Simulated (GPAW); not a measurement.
## MgRh in GPAW: convergence with k mesh

MgRh:

```
Rh Mg
1.0
     3.09920    0.00000    0.00000
     0.00000    3.09920    0.00000
     0.00000    0.00000    3.09920
Rh Mg
1 1
Direct
  0.50000 0.50000 0.50000
  0.00000 0.00000 0.00000
```

| Item | Value |
| --- | --- |
| Program | GPAW 26.7.0 |
| Task | convergence study |
| Functional | PBE |
| Potentials or basis | GPAW PAW data sets (gpaw-data 1.2.1) |
| Cutoff | 800 eV |
| Basis | pw |
| k mesh | 2 × 2 × 2 |
| Occupations | fermi-dirac, width 0.05 eV |
| Spin | no spin polarisation |

These are the settings of the first run; the series varies k mesh, with any setting tied to it.

Hardware: 1 thread of Arm Neoverse V1 (shared host).

**Question.** The values tried are 2 × 2 × 2, 3 × 3 × 3, 4 × 4 × 4, 5 × 5 × 5, 6 × 6 × 6, 7 × 7 × 7, 8 × 8 × 8, 9 × 9 × 9, 11 × 11 × 11, loosest first. From which on does the pressure stay within 0.1 GPa of the tightest run that finished?

**Answer.** From 9 × 9 × 9 on.

```
      k mesh  energy less the tightest run, at zero smearing (meV/atom)  pressure (GPa)  SCF cycles  CPU time (s)  peak memory (GiB)
   2 × 2 × 2                                                     884.30           15.44          15           6.8               0.14
   3 × 3 × 3                                                      76.28            4.41          11           5.5               0.14
   4 × 4 × 4                                                     -74.70            2.18          10           9.3               0.15
   5 × 5 × 5                                                      64.15            4.51          10           9.3               0.15
   6 × 6 × 6                                                     -20.64            2.97          10            16               0.15
   7 × 7 × 7                                                       7.19            3.47           9            15               0.16
   8 × 8 × 8                                                       8.48            3.56          10            26               0.17
   9 × 9 × 9                                                      -4.64            3.28          10            26               0.17
11 × 11 × 11                                                       0.00            3.38          10            40               0.19
```

Not settled before the last step: the energy (to 1 meV/atom). Meshes of other sizes hit other points, so gaps and Fermi surfaces needn't settle smoothly. The tightest run that finished is the yardstick and may itself not be fully converged.
